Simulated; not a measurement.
## Ti2AlC: random displacements

Level of theory: DFT PBEsol, scalar-relativistic, plane waves, PAW. Cutoff 420 eV, Γ-centred 18×18×4 k-points, Gaussian smearing of 0.15 eV. No spin polarisation. Energies are free energies at this smearing, counted from the undisturbed cell; pressure is positive in compression.

The starting cell (relaxed at this level; it needn't be the usual structure):

```
CELL_PARAMETERS angstrom
3.03791 0.00000 0.00000
-1.51895 2.63091 0.00000
0.00000 0.00000 13.63650
ATOMIC_POSITIONS crystal
Ti 0.33333 0.66667 0.08328
Ti 0.66667 0.33333 0.58328
Ti 0.66667 0.33333 0.91672
Ti 0.33333 0.66667 0.41672
Al 0.33333 0.66667 0.75000
Al 0.66667 0.33333 0.25000
C 0.00000 0.00000 0.00000
C 0.00000 0.00000 0.50000
```

The atoms are displaced (Å, in the unstrained cell):

| atom | ux | uy | uz |
| --- | --- | --- | --- |
| Ti1 | -0.053 | 0.155 | -0.099 |
| Ti2 | -0.070 | -0.020 | -0.182 |
| Ti3 | 0.152 | 0.084 | 0.077 |
| Ti4 | 0.013 | -0.200 | 0.109 |
| Al5 | -0.005 | -0.102 | -0.031 |
| Al6 | -0.006 | -0.066 | 0.133 |
| C7 | -0.104 | 0.186 | 0.007 |
| C8 | 0.072 | -0.037 | -0.015 |

Strain (Voigt, engineering shear): (0.0073, 0.0383, -0.0396, 0.0506, -0.0344, 0.0158).

Question: What are the energy change, the stress and the forces?

Answer: ΔE = 352.3 meV/atom; stress (xx, yy, zz, yz, xz, xy; compression positive) (10.77, 4.04, 26.46, -13.84, 13.21, -3.14) GPa.
```csv
atom,Fx (eV/Å),Fy,Fz
Ti1,0.68,-0.91,3.52
Ti2,2.66,-1.26,5.20
Ti3,-4.96,2.62,-4.48
Ti4,-0.49,3.65,-4.51
Al5,0.09,0.25,-0.20
Al6,-0.04,0.09,-0.94
C7,4.21,-2.19,1.45
C8,-2.16,-2.25,-0.03
```

Cost: 1 run of about 1.7 core-minutes, on AMD EPYC 9R45 (Zen 5) (shared hosts).